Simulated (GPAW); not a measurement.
Runs of GPAW 26.7.0 on FePbO3. The structure is cubic, space group Pm-3m (No. 221). The conventional cell has a = 3.948 Å, b = 3.948 Å, c = 3.948 Å, α = 90.00°, β = 90.00°, γ = 90.00°. Around Pb (site symmetry m-3m) lie 12 O at 2.79 Å. Around Fe (site symmetry m-3m) lie 6 O at 1.97 Å. O (site symmetry 4/mmm) is surrounded by 2 Fe at 1.97 Å. Measurements of this composition are mostly on another form, of space group No. 63.

```tsv
level	potentials or basis	U	band points	pressure (GPa)	moment (μB)
PBEsol+U	PAW data sets generated in the run's folder for this functional, pw	Fe d U = 3 eV	100	(c)	4.14
r2SCAN	GPAW PAW data sets (gpaw-data 1.2.1), pw	-	60	-8.8	4.07
PBEsol	PAW data sets generated in the run's folder for this functional, pw	-	100	(d)	3.84
PBEsol+U	PAW data sets generated in the run's folder for this functional, pw	Fe d U = 4 eV	100	-6.7	(a)
PBEsol+U	PAW data sets generated in the run's folder for this functional, pw	Fe d U = 6 eV	100	-4.4	4.38
PBEsol+U	PAW data sets generated in the run's folder for this functional, pw	Fe d U = 1 eV	100	-10.2	(b)
PBEsol+U	PAW data sets generated in the run's folder for this functional, pw	Fe d U = 2 eV	100	-9.3	4.07
```

Alike in all rows: task band structure; spin collinear, ferromagnetic start; cell as given; k mesh 6 × 6 × 6; cutoff (eV) 800; smearing fermi-dirac 0.05 eV.

Estimate the missing entries.

(a) 4.27; (b) 4.04; (c) -8.1; (d) -11.8.

Caveats: a cell with one magnetic atom can't hold antiferromagnetic order, which such compounds often take; the PAW data sets were made with another functional, which shifts forces and pressure a little (some runs).

Wall-clock times with 5 atoms in the input: PBEsol+U band structure (5 runs), 7.5 to 7.8 min each; PBEsol band structure, 7.9 min; r2SCAN band structure, 16 min. They ran on one thread of Arm Neoverse V1. This isn't a like-for-like benchmark. The hosts were shared, so the times are rough.
